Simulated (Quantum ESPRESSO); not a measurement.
Input of a Quantum ESPRESSO 7.5 run:

Contents of pw.in:

```
&CONTROL
  calculation = 'scf'
  prefix = 'pwscf'
  outdir = './tmp'
  pseudo_dir = './pseudo'
  tprnfor = .true.
  tstress = .true.
  disk_io = 'low'
/
&SYSTEM
  ibrav = 0
  celldm(1) = 8
  nat = 4
  ntyp = 2
  ecutwfc = 70
  nbnd = 48
  input_dft = 'r2scan'
  occupations = 'smearing'
  smearing = 'fd'
  degauss = 0.00367493
  nosym = .true.
/
&ELECTRONS
  conv_thr = 1d-08
  electron_maxstep = 120
  mixing_beta = 0.5
/
ATOMIC_SPECIES
Te   127.6000 Te_ONCV_PBE-1.2.upf
Cd   112.4140 Cd_ONCV_PBE-1.2.upf
CELL_PARAMETERS alat
  1.0944507479578   0.0000000000000   0.0000000000000
 -0.5472253739789   0.9478221509088   0.0000000000000
  0.0000000000000   0.0000000000000   1.7958143376552
ATOMIC_POSITIONS crystal
Te     0.6666666667    0.3333333333    0.8746354400
Te     0.3333333333    0.6666666667    0.3746354400
Cd     0.6666666667    0.3333333333    0.5003645600
Cd     0.3333333333    0.6666666667    0.0003645600
K_POINTS automatic
6 6 3 0 0 0
```

File bands.in:

```
&CONTROL
  calculation = 'bands'
  prefix = 'pwscf'
  outdir = './tmp'
  pseudo_dir = './pseudo'
  disk_io = 'low'
  verbosity = 'high'
/
&SYSTEM
  ibrav = 0
  celldm(1) = 8
  nat = 4
  ntyp = 2
  ecutwfc = 70
  nbnd = 48
  input_dft = 'r2scan'
  occupations = 'smearing'
  smearing = 'fd'
  degauss = 0.00367493
  nosym = .true.
/
&ELECTRONS
  conv_thr = 1d-08
  electron_maxstep = 120
  mixing_beta = 0.5
  diago_full_acc = .true.
  startingwfc = 'random'
/
ATOMIC_SPECIES
Te   127.6000 Te_ONCV_PBE-1.2.upf
Cd   112.4140 Cd_ONCV_PBE-1.2.upf
CELL_PARAMETERS alat
  1.0944507479578   0.0000000000000   0.0000000000000
 -0.5472253739789   0.9478221509088   0.0000000000000
  0.0000000000000   0.0000000000000   1.7958143376552
ATOMIC_POSITIONS crystal
Te     0.6666666667    0.3333333333    0.8746354400
Te     0.3333333333    0.6666666667    0.3746354400
Cd     0.6666666667    0.3333333333    0.5003645600
Cd     0.3333333333    0.6666666667    0.0003645600
K_POINTS crystal
60
 0.0000000000  0.0000000000  0.0000000000 1
 0.0625000000  0.0000000000  0.0000000000 1
 0.1250000000  0.0000000000  0.0000000000 1
 0.1875000000  0.0000000000  0.0000000000 1
 0.2500000000  0.0000000000  0.0000000000 1
 0.3125000000  0.0000000000  0.0000000000 1
 0.3750000000  0.0000000000  0.0000000000 1
 0.4375000000  0.0000000000  0.0000000000 1
 0.5000000000  0.0000000000  0.0000000000 1
 0.4583333333  0.0833333333  0.0000000000 1
 0.4166666667  0.1666666667  0.0000000000 1
 0.3750000000  0.2500000000  0.0000000000 1
 0.3333333333  0.3333333333  0.0000000000 1
 0.2962962963  0.2962962963  0.0000000000 1
 0.2592592593  0.2592592593  0.0000000000 1
 0.2222222222  0.2222222222  0.0000000000 1
 0.1851851852  0.1851851852  0.0000000000 1
 0.1481481481  0.1481481481  0.0000000000 1
 0.1111111111  0.1111111111  0.0000000000 1
 0.0740740741  0.0740740741  0.0000000000 1
 0.0370370370  0.0370370370  0.0000000000 1
 0.0000000000  0.0000000000  0.0000000000 1
 0.0000000000  0.0000000000  0.1250000000 1
 0.0000000000  0.0000000000  0.2500000000 1
 0.0000000000  0.0000000000  0.3750000000 1
 0.0000000000  0.0000000000  0.5000000000 1
 0.0625000000  0.0000000000  0.5000000000 1
 0.1250000000  0.0000000000  0.5000000000 1
 0.1875000000  0.0000000000  0.5000000000 1
 0.2500000000  0.0000000000  0.5000000000 1
 0.3125000000  0.0000000000  0.5000000000 1
 0.3750000000  0.0000000000  0.5000000000 1
 0.4375000000  0.0000000000  0.5000000000 1
 0.5000000000  0.0000000000  0.5000000000 1
 0.4666666667  0.0666666667  0.5000000000 1
 0.4333333333  0.1333333333  0.5000000000 1
 0.4000000000  0.2000000000  0.5000000000 1
 0.3666666667  0.2666666667  0.5000000000 1
 0.3333333333  0.3333333333  0.5000000000 1
 0.3000000000  0.3000000000  0.5000000000 1
 0.2666666667  0.2666666667  0.5000000000 1
 0.2333333333  0.2333333333  0.5000000000 1
 0.2000000000  0.2000000000  0.5000000000 1
 0.1666666667  0.1666666667  0.5000000000 1
 0.1333333333  0.1333333333  0.5000000000 1
 0.1000000000  0.1000000000  0.5000000000 1
 0.0666666667  0.0666666667  0.5000000000 1
 0.0333333333  0.0333333333  0.5000000000 1
 0.0000000000  0.0000000000  0.5000000000 1
 0.5000000000  0.0000000000  0.5000000000 1
 0.5000000000  0.0000000000  0.3750000000 1
 0.5000000000  0.0000000000  0.2500000000 1
 0.5000000000  0.0000000000  0.1250000000 1
 0.5000000000  0.0000000000  0.0000000000 1
 0.3333333333  0.3333333333  0.0000000000 1
 0.3333333333  0.3333333333  0.1000000000 1
 0.3333333333  0.3333333333  0.2000000000 1
 0.3333333333  0.3333333333  0.3000000000 1
 0.3333333333  0.3333333333  0.4000000000 1
 0.3333333333  0.3333333333  0.5000000000 1
```

Potentials or basis: SG15 PBE 1.2.

The run is started by

```sh
$ OMP_NUM_THREADS=1 mpirun -n 2 pw.x -nk 2 -in pw.in > pw.out
$ OMP_NUM_THREADS=1 mpirun -n 2 pw.x -nk 2 -in bands.in > bands.out
```

Question: What does it give for the largest force?

Answer: 0.025 eV/Å.

Question: Estimate the band gap on the k mesh.

Answer: 0.97 eV, direct.

Forces in eV/Å, atoms in the order of the input:
```
Te   0.000  0.000 -0.025
Te   0.000  0.000 -0.025
Cd   0.000  0.000  0.025
Cd   0.000  0.000  0.024
```

Caveat: the potentials were made for another functional, which shifts forces and pressure; spin-orbit coupling is left out, which moves the levels of the heavy elements. r2SCAN opens gaps a little over a GGA but as a rule still falls short of measured ones.

Time and hardware: the r2SCAN band structure behind this (4 atoms in its input) took 12 min of wall time on 2 MPI ranks of Intel Xeon 6975P-C (Granite Rapids). The host was shared with other jobs.
